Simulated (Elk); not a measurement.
Sb: energy less reference against radius times cutoff

All results are calculated (Elk 11.2.3 patched). All-electron APW+lo DFT of a crystal at fixed atoms; convergence with one numerical setting: free energy less that at the reference value of the setting, and other results at the setting.

Structure of every row (space group Im-3m, No. 229):
```
cell vectors (Å)
  -1.8713     1.8713     1.8713
   1.8713    -1.8713     1.8713
   1.8713     1.8713    -1.8713
atoms (fractions of the cell vectors)
Sb  0.00000  0.00000  0.00000
```

Settings of every row: method all-electron APW+lo; functional PBE; relativity scalar; k mesh 12x12x12; filling fermi-dirac; smearing width 0.0816 eV; density cutoff 16 1/bohr; wave l max 10; potential l max 7; inner l max 3; radial mesh scale 2; empty states per atom 8; radial step 4; loop limit 120; potential tolerance 1e-06 hartree; point nuclei yes; added local orbitals none; energy tolerance 1e-05 hartree; reference radius times cutoff 10.

Atom:
| element | start moment (sign of the seed field) | sphere radius (Å) |
| --- | --- | --- |
| Sb | 0 | 1.3759 |

Limits: convergence sweep; no spin-orbit coupling on heavy atoms; the cell comes from a prototype or a list of computed structures and needn't be the stable phase.

| row | radius times cutoff | energy less reference (meV/atom) |
| --- | --- | --- |
| 1 | 4.5 | 2913 |
| 2 | 5.5 | ? |
| 3 | 7 | 198 |
| 4 | 8 | 52 |
| 5 | 10 | 0 |

Question: what energy less reference should row 2 give?

Worked fit of energy less reference. Measure energy less reference from the row at the highest cutoff, 0 meV/atom, and take the logarithm of what remains: 4.5 → 7.98, 7 → 5.29, 8 → 3.95. A straight line through these is ln|rest| = 13.122 − 1.136 × cutoff, so the rest falls by a factor of e every 0.88 ; from 3 rows that is a rough guide, not a law, and the row at the highest cutoff isn't the limit itself. At 5.5  the line gives ln|rest| = 6.874, a rest of 967 meV/atom, and so 0 + 967 = 967 meV/atom.

The calculation gave 1111 meV/atom. The fit lies 144 meV/atom (13 % of the value, 4.9 % of the column's range) below it; its largest miss of a shown row is 98 meV/atom.

Timing: 5 timed runs behind this took 15 to 38 s of wall time each (median 16 s), on one thread of Arm Neoverse N1 (where recorded). Launch command of the longest: `OMP_NUM_THREADS=1 elk`. Some hosts were shared with other jobs, which can slow a run.
